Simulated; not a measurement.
The system is TiZn3.

```xyz
4
Lattice="3.8808 0.0000 0.0000 0.0000 3.8808 0.0000 0.0000 0.0000 3.8808" Properties=species:S:1:pos:R:3 pbc="T T T"
Zn    1.9404    0.0000    1.9404
Zn    1.9404    1.9404    0.0000
Zn    0.0000    1.9404    1.9404
Ti    0.0000    0.0000    0.0000
```

The cell comes from a database or a generator and needn't be the stable form of this composition.

Base run:

- Program: an electronic-structure code
- Functional: revPBE
- Potentials or basis: built-in PAW
- Cutoff: 420 eV (not typed: the program's choice for these potentials)
- k mesh: 5 × 5 × 5
- Occupations: fermi-dirac, width 0.05 eV
- Spin: no spin polarisation

Its results: band gap on the k mesh none (metal or under the smearing width); pressure 6.0 GPa.

The run is repeated on the same cell with these changes: functional from revPBE to r2SCAN; cutoff from 420 eV (not typed: the program's choice for these potentials) to 500 eV (not typed: the program's choice for these potentials). What comes out?

Band gap on the k mesh none (metal or under the smearing width); pressure -0.2 GPa.

Caveats: the PAW data sets come from PBE, with cores solved anew for the run's functional, which leaves a small shift of forces and pressure.

Wall times with 4 atoms in the input: revPBE band structure, 5 s; r2SCAN band structure, 6.7 s. They ran on 2 threads of Arm Neoverse V1. The times give a sense of scale, and aren't a controlled comparison. The hosts were shared with other jobs. The program was a development build.
